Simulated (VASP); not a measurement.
A run of VASP 6.6.1:

INCAR

```
SYSTEM = EuZnGe
  PREC = Accurate
  ENCUT = 600
  EDIFF = 1E-6
  ISMEAR = -1
  SIGMA = 0.05
  LREAL = .FALSE.
  LASPH = .TRUE.
  NELM = 100
  ALGO = Normal
  ISIF = 3
  LWAVE = .FALSE.
  LCHARG = .FALSE.
  ISPIN = 2
  MAGMOM = 7 7 0 0 0 0
  LORBIT = 11
  LMAXMIX = 6
  GGA = PE
  IBRION = 2
  NSW = 60
  EDIFFG = -0.01
```

The input KPOINTS:

```
Automatic mesh
0
G
  7 7 3
  0 0 0
```

File POSCAR:

```
EuZnGe
1.0
    4.2801082499      0.0000000000      0.0000000000
   -2.1400541250      3.7066824754      0.0000000000
    0.0000000000      0.0000000000      8.6623207800
Eu Ge Zn
2 2 2
Direct
    0.0000000000      0.0000000000      0.0000000000
    0.0000000000      0.0000000000      0.5000000000
    0.3333333333      0.6666666667      0.7500000000
    0.6666666667      0.3333333333      0.2500000000
    0.3333333333      0.6666666667      0.2500000000
    0.6666666667      0.3333333333      0.7500000000
```

Potentials or basis: VASP PAW PBE potentials, release 64 (Eu, Ge_d, Zn).

Command:

```bash
$ cat potpaw_PBE.64/Eu/POTCAR potpaw_PBE.64/Ge_d/POTCAR potpaw_PBE.64/Zn/POTCAR > POTCAR
$ mpirun -np 1 vasp_std > vasp.out
```

Hardware: 1 thread of Intel(R) Xeon(R) 6975P-C (Granite Rapids), with other jobs on the host.

**Question.** Estimate the wall time of this run.

**Answer.** It took 30 min on 1 thread of Intel(R) Xeon(R) 6975P-C (Granite Rapids), on a shared host, peak memory 0.57 GiB. Counts: scf iterations 102, k points 16, ion steps 6.
